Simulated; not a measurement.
**NaIO3: a sublattice moved along a line**

Theory: DFT LDA, scalar-relativistic, plane waves, PAW. Cutoff 420 eV, Γ-centred 12×12×12 k-points, Gaussian smearing of 0.15 eV. No spin polarisation. Energies are free energies at this smearing, counted from the undisturbed cell; pressure is positive in compression.

The starting cell (as given, not relaxed at this level; it stands at -11.2 GPa, and it needn't be the usual structure):

```
Na I O
1.0
     2.87500   -3.18500    0.00000
     2.87500    3.18500    0.00000
     0.00000    0.00000    4.05000
Na I O
1 1 3
Cartesian
  0.0000 0.0000 0.0000
  2.8750 0.0000 2.0250
  0.0000 0.0000 2.0250
  1.4375 1.5925 0.0000
  1.4375 -1.5925 0.0000
```

Every I atom is moved by x along the Cartesian unit vector (0.000, 1.000, 0.000); the cell and all other atoms stay fixed. The cell is metallic on the mesh throughout. At -11 GPa the given cell is far from its own equilibrium, so these figures belong to a strongly strained crystal.

```
  x (Å)  ΔE (meV/cell) force along x on the moved atoms (eV/Å) pressure (GPa)
-0.3000         -269.0                                    -1.84           -11.5
-0.1500          -65.7                                        ?               ?
 0.0000            0.0                                     0.00           -11.2
 0.2250         -149.3                                     1.35           -11.4
```

All sampled points lie below the start, which is a maximum along this line.

Problem. Give the withheld values.

Solution. force along x on the moved atoms (eV/Å) at x (Å) = -0.1500: -0.88; pressure (GPa) at x (Å) = -0.1500: -11.3.

Cost: 4 of the runs behind this (LDA single point; inputs of 5 atoms) took 7.7 to 13 s of wall time each, on one thread (processor not recorded). The program was a development build.
